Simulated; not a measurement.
A crystal relaxed with r2SCAN has space group I4/mmm (No. 139) and a = 3.888 Å, c = 12.641 Å.

| atom | site | x | y | z |
| --- | --- | --- | --- | --- |
| Xx | 2a | 0.0000 | 0.0000 | 0.0000 |
| Cu | 4d | 0.0000 | 0.5000 | 0.2500 |
| S | 4e | 0.5000 | 0.5000 | 0.1402 |

The r2SCAN gap is direct at Γ: 0.74 eV. With HSE06 the gap is 1.44 eV and direct, at Γ. PBE gives a direct gap of 0.52 eV at Γ. Meshes: r2SCAN 10×10×10, HSE06 6×6×6, PBE 10×10×10.

Problem. Which element is Xx?
A. Sr
B. Ca
C. Ba
D. Be

Solution. C. Xx is Ba: BaCu₂S₂ (I4/mmm) from a database of computed structures. Around Ba lie 8 S at 3.27 Å; around Cu lie 4 S at 2.39 Å; around S lie 4 Cu at 2.39 Å and 4 Ba at 3.27 Å.

No spin polarisation and no zero-point or thermal motion.

Spin-orbit coupling is left out.

Timing: 7 timed runs behind this (inputs of 5 atoms) needed 8.3 s to 4.9 min of wall time each (median 20 s), on 4 threads of Arm Neoverse V1. The hosts were shared, so the times are rough. The program was a development build.
